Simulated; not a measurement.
Input and command of a plane-wave DFT calculation:

```yaml
crystal:
  lattice:
    - [-3.1152864692, 0.0, 0.0]
    - [0.0, -3.1152864692, 0.0]
    - [0.0, 0.0, 14.1529905387]
  atoms:
    - { symbol: Al, position: [0.5, 0.5, 0.1146500165] }
    - { symbol: Al, position: [0.5, 0.5, 0.4244312015] }
    - { symbol: Al, position: [0.5, 0.5, 0.7342123864] }
    - { symbol: Ga, position: [1.0, 1.0, 0.269540609] }
    - { symbol: Ga, position: [1.0, 1.0, 0.579321794] }
    - { symbol: Ga, position: [1.0, 1.0, 0.8891029789] }
    - { symbol: "N", position: [0.5, 1.0, 0.1890134004] }
    - { symbol: "N", position: [0.5, 1.0, 0.4987945853] }
    - { symbol: "N", position: [0.5, 1.0, 0.8085757702] }
    - { symbol: "N", position: [0.0, 0.5, 0.0402866327] }
    - { symbol: "N", position: [0.0, 0.5, 0.3500678177] }
    - { symbol: "N", position: [0.0, 0.5, 0.6598490026] }
basis:
  ecutwfc: 420
kpoints:
  mp_grid: { grid: [7, 7, 2] }
hamiltonian:
  xc: lda
scf:
  occupations: { method: gaussian, width: 0.05 }
output:
  forces: true
  stress: true
  eigenvalues: true
```

```bash
dft run input.yaml --threads 2 --pin off --max-ram 5120MiB --backend cpu --events-out ev --progress --plain --runs-dir out
```

Processor: Intel(R) Xeon(R) Processor @ 2.50GHz (Skylake/Cascade Lake), 2 threads, on a host shared with other jobs.

Estimate time, memory and problem size.

About 23 s on 2 threads of Intel(R) Xeon(R) Processor @ 2.50GHz (Skylake/Cascade Lake), with other jobs on the host, peak memory 0.48 GiB. It solves 51 bands at 32 k points (the mesh reduced by symmetry) with about 2711 plane waves, in 10 SCF iterations.
